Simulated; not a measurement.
The system is BaO.

```xyz
2
Lattice="0.0000 2.7500 2.7500 2.7500 0.0000 2.7500 2.7500 2.7500 0.0000" Properties=species:S:1:pos:R:3 pbc="T T T"
Ba    0.0000    0.0000    0.0000
O     2.7500    2.7500    2.7500
```

A run of the program on this cell left the log below. Logs are shortened: lines on timing, memory, paths and dates and some standing lists are left out, and cuts for length are marked.

```text
Warning: RAYON_NUM_THREADS=2 ignored (pool sized by the plan → 2); use --threads N
Engine: dft, x86_64-unknown-linux-gnu
Pseudopotentials: kind: paw
Pseudopotential: Ba, paw, valence charge 10, recommended cutoff 420 eV (normal), Ba.paw
Pseudopotential: O, paw, valence charge 6, recommended cutoff 420 eV (normal), O.paw
Functional definition: PBE
  parameter kappa = 0.804
  parameter beta = 0.06672455060314922
  exchange = pbe_x(kappa = kappa, mu = beta*pi^2/3)
  correlation = pbe_c(beta = beta)
Crystal: 2 atoms, lattice volume = 41.594 Å³
Basis set: ecut = 420 eV, 869 PW (Γ), exchange–correlation on 54×54×54 points (8 copies of the dense FFT grid, shifted against one another)
Bands: 12, of which v1, the nominal top of the filled ones, is band 8 counted from 1 (7 counted from 0)
Symmetry: 48 space group operations
Space group: Fm-3m (ITA 225), of the structure as read, at distance tolerance 3.5e-5 Å
k-points: 29 of 512
Non-local potential: Ba, projectors of the file, l = 0: 3, l = 1: 2, l = 2: 2, l = 3: 2
Non-local potential: O, projectors of the file, l = 0: 2, l = 1: 2, l = 2: 1
PAW form: soft (Blöchl's): semilocal exchange-correlation on the pseudo side does not see the compensation charge
PAW one-centre angular grid: Ba, 194 points (default); XC on 64 Gauss nodes
PAW one-centre angular grid: O, 110 points (default); XC on 64 Gauss nodes
Initial density: superposition of atomic densities (neutral atoms: chi_scale 0, normalization atom), corrected by the library's trained network
Initial wavefunctions: pseudopotential atomic-orbital guess
Functional: x = pbe(κ = 0.804, μ = 0.2195149727645171), c = pbe(β = 0.06672455060314922)
SCF iter   1: F=—  HF=-6519.530545 eV  |F-HF|=—  |Δ(HF+E_count)|=         —  Δρ=5.40e-4  dr2=3.82e-5  ethr=1.77e-3  ⟨swp⟩=8.6  Hψ=2890  notcnv=0
preconditioner: auto → none  [insulator: Δε(μ)=1.952 eV  Ē_g=13.349 eV  σ=0.025 eV  W_gap=1.00  n_scr=14 (ndim 8)  ℏωp=21.5 eV  f_vac=0.000  D(μ)=0.00/eV (n_scr^D=0)  ε∞_Penn≈3.6]
SCF iter   2: F=—  HF=-6519.530887 eV  |F-HF|=—  |Δ(HF+E_count)|=   3.42e-4  Δρ=9.14e-4  dr2=4.30e-4  ethr=2.39e-7  ⟨swp⟩=2.7  Hψ=931  notcnv=0
SCF iter   3: F=—  HF=-6519.530869 eV  |F-HF|=—  |Δ(HF+E_count)|=   1.78e-5  Δρ=4.23e-4  dr2=9.76e-5  ethr=2.39e-7  ⟨swp⟩=2.0  Hψ=551  notcnv=0
SCF iter   4: F=—  HF=-6519.530908 eV  |F-HF|=—  |Δ(HF+E_count)|=   3.92e-5  Δρ=1.99e-4  dr2=1.88e-5  ethr=2.39e-7  ⟨swp⟩=2.0  Hψ=551  notcnv=0
SCF iter   5: F=—  HF=-6519.530905 eV  |F-HF|=—  |Δ(HF+E_count)|=   2.82e-6  Δρ=1.03e-4  dr2=5.26e-6  ethr=1.17e-7  ⟨swp⟩=1.0  Hψ=348  notcnv=0
SCF iter   6: F=—  HF=-6519.530904 eV  |F-HF|=—  |Δ(HF+E_count)|=   8.89e-7  Δρ=3.63e-5  dr2=6.93e-7  ethr=3.29e-8  ⟨swp⟩=1.9  Hψ=393  notcnv=0
SCF iter   7: F=-6519.530904 eV  HF=-6519.530904 eV  |F-HF|=3.55e-8  |Δ(HF+E_count)|=   1.15e-7  Δρ=8.67e-6  dr2=4.02e-8  ethr=6.25e-10  ⟨swp⟩=3.3  Hψ=1379  notcnv=0
SCF 1 converged in 7 iterations: F = -6519.530904 eV  dr2 = 4.02e-8
  greatest PAW one-centre occupation: 0.955 electrons in one spin orbital (limit 2), on the Ba atom at site 0 (counted from 0), in its partial waves of l = 0
SCF converged after 7 iterations
Free energy (F): -6519.530904 eV
Harris-Foulkes:  -6519.530904 eV  (|F-HF|=3.55e-8)
Internal energy: -6519.530904 eV  (E = F + TS)
E sigma→0 (E₀):  -6519.530904 eV
Fermi energy:    9.867203 eV
--- Per-component energies (eV) ---
  E_band       = -10.471599
  E_kinetic    = 345.766292
  E_local      = -552.963786  (includes V_loc(G=0)·N_el)
  E_nonlocal   = 105.124033
  E_hartree    = 197.719538
  E_xc         = -244.249506
  E_vxc        = -232.889999  (∫ρ·V_xc dr)
  E_paw        = -5383.494885  (= ΣΔE_a)
  E_vpaw       = -70.945293  (= ΣTr[D̂ρ^β])
  E_aug_tail   = 0.002401  (compensation charges beyond the density's cutoff)
  E_ewald      = -987.434990
  E_smearing   = -0.000000  (= −TS)
  E_closure    = -0.000000  (closes the sum)
  Σ components = -6519.530904   (vs F -6519.530904, Δ=0.00e0)
--- Forces (eV/Å), atoms counted from 1 ---
  atom   1  Ba    -0.00000000     0.00000000    -0.00000000
  atom   2  O      0.00000000    -0.00000000     0.00000000
  max |Σ_I F_I| component: 2.44e-29 eV/Å
--- Stress (GPa, compression-positive) ---
        3.020405      -0.000000       0.000000
        0.000000       3.020405      -0.000000
        0.000000       0.000000       3.020405
  P = ⅓ Tr σ = 3.0204 GPa (30.204 kbar)
--- Band table (eV; the first three rows and the last of 29) ---
  k-point 0: bands = ["-16.9345", "-6.2006", "-1.4102", "-1.4102", "-1.4102", "8.3679", "8.3679", "8.3679", "12.5708", "13.6143", "13.6143", "13.6143"]
  k-point 1: bands = ["-16.8948", "-6.3140", "-1.4504", "-1.4290", "-1.4290", "8.0582", "8.1843", "8.1843", "13.1804", "13.4294", "13.8816", "13.8816"]
  k-point 2: bands = ["-16.7965", "-6.5888", "-1.5412", "-1.4733", "-1.4733", "7.4714", "7.7878", "7.7878", "13.2556", "14.6168", "14.6168", "14.7789"]
  k-point 28: bands = ["-16.5700", "-6.6105", "-2.5424", "-2.5424", "-1.4858", "7.4438", "8.6489", "8.6489", "13.4054", "13.4054", "15.8639", "18.2582"]
```

**Question.** What input gives this log?

**Answer.** Single point with PBE, no spin polarisation. The files as run (others can give the same):

input.yaml
```yaml
crystal:
  lattice:
    - [0.0, 2.75, 2.75]
    - [2.75, 0.0, 2.75]
    - [2.75, 2.75, 0.0]
  atoms:
    - { symbol: Ba, position: [0.0, 0.0, 0.0] }
    - { symbol: O, position: [0.5, 0.5, 0.5] }
hamiltonian:
  xc: pbe
  pseudopotentials: { kind: paw }
kpoints:
  mp_grid: { grid: [8, 8, 8] }
scf:
  occupations: { method: gaussian, width: 0.025 }
output:
  forces: true
  stress: true
  eigenvalues: true
```

Potentials or basis: built-in PAW.
Launch:
```sh
$ dft run input.yaml --threads 2 --pin off --max-ram 5632MiB --backend cpu --events-out ev --progress --plain --runs-dir out
```

Caveat: spin-orbit coupling is left out, which moves the levels of the heavy elements.

Timing: the PBE single point behind this (2 atoms in its input) took 0.45 s of wall time on 2 threads of Intel Xeon 6975P-C (Granite Rapids), with a peak memory of 0.35 GiB. The host was shared with other jobs. The program was a development build.
